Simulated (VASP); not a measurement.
## GaSb in VASP: convergence with ENAUG

Input of the first run (ENAUG 300); the others differ in this setting and in those tied to it:

The input INCAR:

```
SYSTEM = GaSb
PREC = Medium ; ENCUT = 500
EDIFF = 1E-6 ; ISMEAR = 0
SIGMA = 0.02 ; LREAL = .FALSE.
LASPH = .TRUE. ; NELM = 100
ALGO = Fast ; ISIF = 2
LWAVE = .FALSE. ; LCHARG = .FALSE.
GGA = PE ; NBANDS = 11
ENAUG = 300
```

File KPOINTS:

```
regular mesh
0
G
  6 6 6
  0 0 0
```

File POSCAR:

```
GaSb
1.0
    0.0000000000      3.0590000000      3.0590000000
    3.0590000000      0.0000000000      3.0590000000
    3.0590000000      3.0590000000      0.0000000000
Sb Ga
1 1
Direct
    0.7535130000      0.7459370000      0.7504090000
    0.0001660000      0.0017710000     -0.0016480000
```

Potentials or basis: VASP PAW PBE potentials, release 64 (Sb, Ga).

Launch:

```console
$ cat potpaw_PBE.64/Sb/POTCAR potpaw_PBE.64/Ga/POTCAR > POTCAR
$ mpirun -np 1 vasp_std > vasp.out
```

The cell isn't the ideal one: atoms moved at random, drawn with an rms of 0.02 Å.

Hardware: 1 thread of Intel(R) Xeon(R) Platinum 8488C (Sapphire Rapids), on a shared host.

| ENAUG | energy less the tightest run, at zero smearing (meV/atom) | SCF cycles | CPU time (s) | peak memory (GiB) |
| --- | --- | --- | --- | --- |
| 300 | 0.01 | 12 | 14 | 0.17 |
| 400 | 0.03 | 12 | 14 | 0.17 |
| 500 | 0.00 | 12 | 13 | 0.17 |
| 700 | 0.01 | 12 | 14 | 0.18 |
| 900 | 0.00 | 12 | 14 | 0.18 |
| 1200 | 0.00 | 12 | 14 | 0.19 |
| 1600 | 0.00 | 12 | 14 | 0.2 |

Against the tightest run, the energy stays within 1 meV/atom from 300 on. The tightest run that finished is the yardstick and may itself not be fully converged.
